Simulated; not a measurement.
## SrAuSi3

Method: PBE, scalar-relativistic; no spin polarisation; PAW, 420 eV, 10×10×10 k-mesh, Gaussian smearing of 0.05 eV; PAW files: the program's generated set soft_2.

```xyz
5
Lattice="-2.2168 2.2168 5.0145 2.2168 -2.2168 5.0145 2.2168 2.2168 -5.0145" Properties=species:S:1:pos:R:3 pbc="T T T"
Au    0.0000    0.0000    6.3376
Si    0.0000    0.0000    3.8068
Si    2.2168    0.0000    2.5685
Si    0.0000    2.2168    2.5685
Sr    0.0000    0.0000   10.0166
```

The chain of runs began from a structure of the Materials Project database, expanded in volume; all values here are this work's own. Such entries can be computed or ordered models and not known phases.

The run above is the reference. The same cell was run again with other input settings; several of them aren't fit for production, so the rows show the settings' effect and aren't properties of the material.

| keys changed | outcome | ΔE (meV/atom) | P (GPa) | gap on the mesh (eV) | cell moment (μB) | largest force component (eV/Å) | SCF iterations | rough core-seconds | new warnings |
| --- | --- | --- | --- | --- | --- | --- | --- | --- | --- |
| none (reference) | converged | 0.0 | 0.0 | metal | – | 0.004 | – | – | – |
| kpoints.mp_grid.grid: [10, 10, 10] → [7, 7, 7]; accuracy: "medium"; hamiltonian.xc: "pbe" → "rpbe" | converged | – | 2.0 | metal | – | 0.194 | 7 | 13 | – |
| scf.algorithm: "density_mixing"; scf.occupations.method: "gaussian" → "methfessel_paxton"; scf.occupations.width: 0.05 → 0.005 | converged | 0.0 | 0.0 | metal | – | 0.023 | 7 | 30 | – |
| scf.lower_state_search: "off"; scf.occupations.width: 0.05 → null; scf.occupations.method: "gaussian" → "tetrahedron" | converged | -0.8 | 0.0 | metal | – | 0.032 | 7 | 22 | band table not solved further; tetrahedron derivatives may miss energy slope |
| scf.occupations.method: "gaussian" → "cold"; scf.occupations.width: 0.05 → 0.005; hamiltonian.hubbard: {"sites": [{"species": "Au", "l": "d", "u_eff": 2.0}], "double_counting": "amf"} | converged | – | 0.0 | metal | – | 0.016 | 10 | 40 | filled band counts differ across k points |
| hamiltonian.xc: "pbe" → "revpbe"; scf.convergence.dr2_threshold: 1e-06 | converged | – | 1.5 | metal | – | 0.027 | 6 | 19 | force scf threshold loose; stress scf threshold loose |
| scf.n_extra_bands: 8 | converged | 0.0 | 0.0 | metal | – | 0.004 | 7 | 30 | – |

ΔE is the energy with the smearing extrapolated to zero. It is left out where the change alters the Hamiltonian or the spin treatment. The varied runs start from atomic densities (corrected by the program's trained start where that serves), with the default search for lower states unless a row changes it.

Question: What happens with these changes: hamiltonian.hubbard: {"sites": [{"species": "Au", "l": "d", "u_eff": 3.0}], "double_counting": "fll"}; scf.occupations.width: 0.05 → 0.2?

Answer: outcome converged, P (GPa) 0.7, gap on the mesh (eV) metal, largest force component (eV/Å) 0.201, SCF iterations 9, rough core-seconds 30, new warnings filled band counts differ across k points.

Question: What happens with these changes: scf.occupations.width: 0.05 → null; scf.occupations.method: "gaussian" → "tetrahedron_uncorrected"?

Answer: outcome converged, ΔE (meV/atom) 9.7, P (GPa) 0.1, gap on the mesh (eV) metal, largest force component (eV/Å) 0.065, SCF iterations 7, rough core-seconds 25, new warnings band table not solved further.

1 further run (cut off, refused for memory, with changed atoms or starts, or in doubt) is left out.

Of the reference: For elements this heavy, spin–orbit coupling would shift levels and gaps; it isn't included here. The cell is a metal with an odd number of electrons, and spin polarisation wasn't tried.

Hardware used for the timed runs behind this: 4 threads of Arm Neoverse V2. The hosts were shared with other jobs. The program was a development build.
